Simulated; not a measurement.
**HfO2 with Br replacing O — gradients around a point defect**

Defect: Br replacing O, cell charge +1, 24 atoms; a supercell of HfO2 (fluorite type, Fm-3m) built from a COD entry, with the ions relaxed around the defect (PBE).

```
Hf Br O
1.0
     0.00000    5.11500    5.11500
     5.11500    0.00000    5.11500
     5.11500    5.11500    0.00000
Hf Br O
8 1 15
Cartesian
  -0.1184 -0.1184 -0.1184
  2.6759 2.6759 -0.1184
  2.6759 -0.1184 2.6759
  5.1409 2.5316 2.5316
  -0.1184 2.6759 2.6759
  2.5316 5.1409 2.5316
  2.5316 2.5316 5.1409
  5.1409 5.1409 5.1409
  1.2788 1.2788 1.2788
  3.8363 3.8363 1.2061
  3.8363 1.2061 3.8363
  6.4664 3.8363 3.8363
  1.2061 3.8363 3.8363
  3.8363 6.4664 3.8363
  3.8363 3.8363 6.4664
  6.3938 6.3938 6.3938
  3.8363 3.8363 3.8363
  6.3938 6.3938 3.9012
  6.3938 3.9012 6.3938
  8.8863 6.3937 6.3937
  3.9012 6.3938 6.3938
  6.3937 8.8863 6.3937
  6.3937 6.3937 8.8863
  8.9512 8.9512 8.9512
```

Atoms are numbered from 1 in the order listed; like atoms form one site, named after its first atom.

The defect sits at fractional position (0.1250, 0.1250, 0.1250).

The numbers come from a DFT calculation (PBE, plane waves and PAW, scalar-relativistic, 420 eV cutoff, Γ-centred 3×3×3 k-points, Fermi–Dirac smearing 0.01 eV, cell charge +1).

V_zz is the principal component of the electric field gradient with the largest magnitude, η = (V_xx − V_yy)/V_zz and C_Q = eQV_zz/h.

Moments used: Q(79Br) = 308.7 mb; Q(177Hf) = 3365 mb; Q(17O) = -25.58 mb.

Question: List the sites by distance from the defect with their parameters.

Answer: The run is not spin-polarised.

```
site  atoms alike  distance (Å)  to the next image (Å)  V_zz (10²¹ V/m²)     η  C_Q (MHz)
  Br            1          0.00                   7.23              0.00     –          0
 Hf1            4          2.42                   5.44             -4.73  0.00       -385
 O18            6          2.62                   5.69             -0.56  0.73      0.349
 O10            6          3.62                   3.62              1.03  0.75     -0.638
 Hf4            4          4.25                   4.25             -1.96  0.00       -159
 O17            1          4.43                   4.43              0.00     –          0
 O16            1          5.12                   5.12              0.00     –          0
```

The nearest sites are listed, then the nearest (where missing) and the farthest of each element: 7 of 8 sites.

In the pure host every site is cubic and has no gradient, so all of these come from the defect and its images.

The impurity has 4 Hf at 2.42 Å.

The defect repeats with the cell of 24 atoms, so it feels its images. O10, Hf4, O17 and O16 lie about as near to a second image as to the first, so V_zz and η there (zeros too) aren't those beside a lone defect. The relaxation keeps the site symmetry -43m of the start, so the impurity can't leave its site; a start off the site could end lower. This high-symmetry form of HfO2 is unstable when cold, to shifts of the oxygen columns, towards the tetragonal form. The symmetry of the cell holds that distortion back, wholly or in part, and it would change the field gradients, the more the larger the distortion. A uniform background compensates the cell's charge. Without spin–orbit coupling the gradients at and beside Hf can be off by some per cent, at some sites by more. The cell keeps the host's lattice, and with the defect in it the PBE pressure is 18 GPa (in a charged cell this depends on the convention for the mean potential).

The run behind this (24 atoms in its input) took 78 s of wall time on one thread of AMD EPYC 9R14 (Zen 4), with a peak memory of 0.86 GiB. The command was `dft run input.yaml --threads 1 --pin off --max-ram 3072MiB --backend cpu --events-out ev --progress --plain --runs-dir out`. The machine was shared, and the program was a development build.
